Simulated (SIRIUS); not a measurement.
The system is CdI2.

```
CELL_PARAMETERS angstrom
4.24400 0.00000 0.00000
-2.12200 3.67541 0.00000
0.00000 0.00000 6.85900
ATOMIC_POSITIONS crystal
I 0.66667 0.33333 0.75080
I 0.33333 0.66667 0.24920
Cd 0.00000 0.00000 0.00000
```

Base run:

- Program: SIRIUS 7.12.0
- Functional: PBEsol
- Potentials or basis: all-electron FP-LAPW
- Cutoff: 149 eV
- Basis: apw+lo standard
- k mesh: 7 × 7 × 4
- Occupations: fermi-dirac, width 0.05 eV
- Spin: no spin polarisation

Its results: band gap on the k mesh 2.34 eV, indirect (least direct gap 2.51 eV); largest force 0.101 eV/Å.

**Question.** The run is repeated on the same cell with these changes: functional from PBEsol to PBE. What comes out?

**Answer.** Band gap on the k mesh 2.41 eV, indirect (least direct gap 2.63 eV); largest force 0.102 eV/Å.

Caveats: spin-orbit coupling is left out, which moves the levels of the heavy elements; an odd mesh through Γ misses points on the zone boundary, where band edges often lie (some runs).

Wall times with 3 atoms in the input: PBEsol single point, 2.3 min; PBE band structure, 3 min. They ran on one thread of Arm Neoverse V2. This isn't a like-for-like benchmark. The hosts were shared with other jobs, which can slow a run.
